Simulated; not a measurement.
# BP: the effect of functional

BP:

```
P B
1.0
     3.20943    0.00000    0.00000
    -1.60472    2.77945    0.00000
     0.00000    0.00000    5.32511
P B
2 2
Direct
  0.33333 0.66667 0.37459
  0.66667 0.33333 0.87459
  0.33333 0.66667 0.00041
  0.66667 0.33333 0.50041
```

Measurements of this composition are mostly on another form, of space group No. 216.

The cell isn't the ideal one: volume scaled by 1.02.

Alike in all runs:

```yaml
Program: an electronic-structure code
Task: single point
Potentials_or_basis: built-in PAW
k_mesh: 10 × 10 × 5
Occupations: fermi-dirac, width 0.05 eV
Spin: no spin polarisation
```

```tsv
functional	cutoff	gap on the mesh (eV)	pressure (GPa)	largest force (eV/Å)
r2SCAN	500 eV (not typed: the program's choice for these potentials)	1.39	-2.8	0.01
LDA	420 eV (not typed: the program's choice for these potentials)	?	?	?
PBEsol	420 eV (not typed: the program's choice for these potentials)	1.09	-4.6	0.01
```

Problem. What does the run with functional LDA give?

Solution. gap on the mesh 1.13 eV; pressure -7.7 GPa; largest force 0.02 eV/Å.

Caveats: odd divisions of the mesh miss points on the zone boundary, where band edges often lie, so the gap on the mesh can be too wide; the PAW data sets come from PBE, with cores solved anew for the run's functional, which leaves a small shift of forces and pressure.

A k mesh can miss the band edges.

Wall times with 4 atoms in the input: LDA single point, 1.6 s; PBEsol single point, 1.7 s; r2SCAN single point, 3.3 s. They ran on one thread of Intel Xeon at 2.3 GHz. Launch command: `dft run input.yaml --threads 1 --pin off --max-ram 3584MiB --backend cpu --events-out ev --progress --plain --runs-dir out`. The times give a sense of scale, and aren't a controlled comparison. The hosts were shared with other jobs. The program was a development build.
